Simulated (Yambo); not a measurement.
## SnS2 (Berndtite-2T): optical spectrum with PBE

SnS2 (Berndtite-2T):

```
CELL_PARAMETERS angstrom
3.53925 0.00000 0.00000
-1.76963 3.06508 0.00000
0.00000 0.00000 5.70715
ATOMIC_POSITIONS crystal
Sn 0.00000 0.00000 0.00000
S 0.66667 0.33333 0.75000
S 0.33333 0.66667 0.25000
```

The cell isn't the ideal one: cell squeezed.

* Program: Yambo 5.3.0
* Task: optical spectrum
* Functional: PBE
* Potentials or basis: PseudoDojo 0.4.1 SR PBE standard
* Cutoff: 980 eV
* Density cutoff: 3918 eV
* k mesh: 3 × 3 × 4
* Occupations: fixed
* Spin: no spin polarisation
* k mesh of the self-consistent run: 12 × 12 × 6
* Direction of the field or of q to 0: x
* Broadening: 0.1 eV
* Kernel: Hartree (RPA with local fields)
* Top of the energy range: 20 eV
* Energy points: 200
* Correction of the levels: none
* Bands in the response: 38
* Cutoff of the response matrix: 3 Ry

```yaml
Band_gap_on_the_k_mesh_mean-field_level: 1.90 eV, indirect (least direct gap 2.38 eV)
Electronic_dielectric_constant_along_the_field: 12.24
Electronic_dielectric_constant_along_the_field_independent_particles: 13.30
```

Dielectric function (along the field direction of the input):
| energy (eV) | real part | imaginary part |
| --- | --- | --- |
| 0.30 | 12.29 | 0.25 |
| 0.90 | 12.76 | 0.29 |
| 1.61 | 14.19 | 0.44 |
| 2.31 | 18.41 | 1.41 |
| 3.02 | 13.89 | 5.42 |
| 3.62 | 19.66 | 5.39 |
| 4.32 | 9.86 | 25.77 |
| 5.03 | 1.52 | 19.91 |
| 5.73 | -10.60 | 18.97 |
| 6.33 | -5.83 | 4.87 |
| 7.04 | -0.88 | 5.93 |
| 7.74 | -5.21 | 4.69 |
| 8.44 | -3.15 | 2.95 |
| 9.05 | -1.63 | 2.72 |
| 9.75 | -1.70 | 3.86 |
| 10.45 | -3.89 | 2.56 |
| 11.16 | -1.43 | 1.44 |
| 11.76 | -0.96 | 1.24 |
| 12.46 | -1.03 | 1.50 |
| 13.17 | -1.14 | 1.00 |
| 13.87 | -1.00 | 1.53 |
| 14.47 | -1.09 | 0.57 |
| 15.18 | -0.42 | 0.70 |
| 15.88 | -0.13 | 0.86 |
| 16.58 | -0.56 | 0.49 |
| 17.19 | -0.21 | 0.55 |
| 17.89 | -0.48 | 0.61 |
| 18.59 | -0.18 | 0.43 |
| 19.30 | -0.16 | 0.40 |
| 20.00 | -0.08 | 0.28 |

Wall time 2.6 min on 1 thread of Arm Neoverse V1 (shared host).

Caveat: the k mesh is coarse (spacing up to 0.68 Å⁻¹), so the values aren't converged; this k mesh misses the band edges, so its gaps are larger than the crystal's; spectra need much finer meshes, so this one isn't converged; these spectra lack excitons; spin-orbit coupling is left out, which moves the levels of the heavy elements; an odd mesh through Γ misses points on the zone boundary, where band edges often lie.
